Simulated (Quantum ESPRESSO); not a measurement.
TiSi under changes of volume

One of the cells (14.684 Å³/atom); the others are scaled copies at fixed shape and fractional positions:

```
Ti Si
1.0
     3.79895    0.00000    0.00000
     0.00000    1.80670    2.13948
     0.00000   -1.80670    2.13948
Ti Si
1 1
Direct
  0.00000 0.04484 0.04484
  0.50000 0.55666 0.55666
```

The cell comes from a database or a generator and needn't be the stable form of this composition.

| Quantity | Value |
| --- | --- |
| Program | Quantum ESPRESSO 7.5 |
| Functional | LDA |
| Potentials or basis | GBRV 1.5 LDA |
| Cutoff | 612 eV |
| Density cutoff | 4898 eV |
| k mesh | 7 × 10 × 10 |
| Occupations | fermi-dirac, width 0.05 eV |
| Spin | no spin polarisation |

```csv
volume (Å³/atom),energy over the lowest point (meV/atom),pressure (GPa),largest force (eV/Å)
13.803,0.00,0.6,0.051
14.097,?,?,?
14.391,8.96,-5.4,0.039
14.684,21.19,-8.0,0.033
14.978,37.90,-10.3,0.027
15.272,58.62,-12.3,0.021
15.566,82.96,-14.2,0.016
```

Q: What does the run at 14.097 Å³/atom give?

A: Energy over the lowest point 1.74 meV/atom; pressure -2.5 GPa; largest force 0.045 eV/Å.

Worked out: A Birch-Murnaghan fit of order 3 (a polynomial in V^(-2/3)) to the other rows has its minimum at 13.86 Å³/atom with B0 = V·E''(V) = 156 GPa and B' = 4.2 at fixed shape and positions, which overstates the stiffness. It gives 1.70 meV/atom at 14.097 Å³/atom, against the run's 1.74, and -dE/dV = -2.5 GPa, against -2.5.

Energies are extrapolated to zero smearing.

Run times: 7 timed runs behind this (LDA single point; inputs of 2 atoms) took 10 to 11 s of wall time each (median 11 s), on 2 MPI ranks of Arm Neoverse V2. Launch command: `OMP_NUM_THREADS=1 mpirun -n 2 pw.x -nk 2 -in pw.in > pw.out`. The hosts were shared, so the times are rough.
